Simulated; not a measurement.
A plane-wave DFT run (scalar-relativistic PAW potentials unless the input names others): input and command.

```yaml
crystal:
  lattice:
    - [1.4957661071, 0.8635809646, 5.1822128143]
    - [-1.4957661071, 0.8635809646, 5.1822128143]
    - [0.0, -1.7271619291, 5.1822128143]
  atoms:
    - { symbol: W, position: [0.0, 0.0, 0.0] }
    - { symbol: "N", position: [0.266605479, 0.266605479, 0.266605479] }
    - { symbol: "N", position: [0.733394521, 0.733394521, 0.733394521] }
basis:
  ecutwfc: 420
kpoints:
  mp_grid: { grid: [12, 11, 13] }
hamiltonian:
  xc: pbesol
scf:
  occupations: { method: gaussian, width: 0.03 }
  max_iter: 75
output:
  forces: true
  eigenvalues: true
  stress: true
```

```bash
dft run input.yaml --threads 1 --pin off --max-ram 2560MiB --backend cpu --events-out ev --progress --plain --runs-dir out
```

Abridged log:
```
Warning: crystal.symmetry: narrowed to the stabiliser of the k-point mesh — unitary ops 12 → 2; excluded 10 operations that carry a point of the 12×11×13 mesh (shift [0, 0, 0]) off the mesh (the run samples exactly the mesh kpoints.mp_grid names, as under crystal.symmetry.detect: false, and its converged state has the mesh's symmetry, not the crystal's; ε∞, the Born charges and the force constants of a linear response (`dielectric:` by the response, `phonons.method: dfpt`) are averaged over those of the crystal's operations that the state keeps within a tolerance, where `mesh_tensors`, `unaver ...
Pseudopotentials: kind: paw
Pseudopotential: W, paw, valence charge 14, recommended cutoff 420 eV (normal)
Pseudopotential: N, paw, valence charge 5, recommended cutoff 420 eV (normal)
Functional definition: PBEsol
Crystal: 3 atoms, lattice volume = 40.164 Å³
Basis set: ecut = 420 eV, 773 PW (Γ), FFT grids on a1−a3, a2−a3, a3, exchange–correlation on 40×40×80 points (8 copies of the dense FFT grid, shifted against one another)
Bands: 16, of which v1, the nominal top of the filled ones, is band 12 counted from 1 (11 counted from 0)
Symmetry: 2 space group operations
k-points: 859 of 1716
Initial density: superposition of atomic densities (neutral atoms: chi_scale 0, normalization atom), corrected by the library's trained network
Initial wavefunctions: pseudopotential atomic-orbital guess
Functional: x = pbesol(κ = 0.804, μ = 0.12345679), c = pbesol(β = 0.046)
SCF iter   1: F=—  HF=-11013.418709 eV  |F-HF|=—  |Δ(HF+E_count)|=         —  Δρ=1.74e-2  dr2=1.02e-1  ethr=1.77e-3  ⟨swp⟩=6.1  Hψ=79242  notcnv=0
SCF iter   2: F=—  HF=-11013.414619 eV  |F-HF|=—  |Δ(HF+E_count)|=   4.09e-3  Δρ=1.39e-2  dr2=1.04e-1  ethr=4.23e-4  ⟨swp⟩=2.2  Hψ=29838  notcnv=0
SCF iter   3: F=—  HF=-11013.396736 eV  |F-HF|=—  |Δ(HF+E_count)|=   1.79e-2  Δρ=4.85e-3  dr2=8.00e-3  ethr=4.23e-4  ⟨swp⟩=2.0  Hψ=22396  notcnv=0
SCF iter   4: F=—  HF=-11013.395705 eV  |F-HF|=—  |Δ(HF+E_count)|=   1.03e-3  Δρ=1.54e-3  dr2=3.95e-4  ethr=3.33e-5  ⟨swp⟩=2.2  Hψ=21878  notcnv=0
SCF iter   5: F=—  HF=-11013.395758 eV  |F-HF|=—  |Δ(HF+E_count)|=   5.34e-5  Δρ=2.70e-4  dr2=9.01e-6  ethr=1.65e-6  ⟨swp⟩=2.1  Hψ=19488  notcnv=0
SCF iter   6: F=—  HF=-11013.395773 eV  |F-HF|=—  |Δ(HF+E_count)|=   1.44e-5  Δρ=3.20e-5  dr2=1.81e-7  ethr=3.75e-8  ⟨swp⟩=2.3  Hψ=21590  notcnv=0
SCF iter   7: F=-11013.395773 eV  HF=-11013.395773 eV  |F-HF|=7.23e-9  |Δ(HF+E_count)|=   4.76e-7  Δρ=3.69e-6  dr2=2.74e-9  ethr=4.17e-10  ⟨swp⟩=7.9  Hψ=71894  notcnv=0
SCF 1 converged in 7 iterations: F = -11013.395773 eV  dr2 = 2.74e-9
SCF converged after 7 iterations
Free energy (F): -11013.395773 eV
Harris-Foulkes:  -11013.395773 eV  (|F-HF|=7.23e-9)
Internal energy: -11013.395773 eV  (E = F + TS)
E sigma→0 (E₀):  -11013.395773 eV
Fermi energy:    9.872659 eV
--- Forces (eV/Å), atoms counted from 1 ---
  atom   1  W      0.00000000     0.00000000     0.00000000
  atom   2  N     -0.00003887    -0.00009599    -0.00204314
  atom   3  N      0.00003887     0.00009599     0.00204314
--- Stress (GPa, compression-positive) ---
        0.006632      -0.001064       0.000341
       -0.001064       0.009532       0.000770
        0.000341       0.000770      -0.024543
  P = ⅓ Tr σ = -0.0028 GPa (-0.028 kbar)
```

One setting here is unusual or wrong in general: a mesh that breaks the symmetry (kpoints.mp_grid.grid: [12, 12, 12] → [12, 11, 13]). For this cell it did little harm to the result: the run converged in 7 SCF iterations (reference: 7) with an energy at zero smearing 0.67 meV/atom below the reference's, pressure 0.00 GPa, largest force 0.002 eV/Å, gap on the mesh 0.22 eV. The program drops the symmetry operations that the mesh breaks, which leaves more k-points to solve, 859 here. A reference run from the same start on usual settings converged with pressure -0.01 GPa, largest force 0.001 eV/Å, gap on the mesh 0.23 eV.

It took 29 s on 1 thread of Arm Neoverse V1, on a shared host, peak memory 0.67 GiB.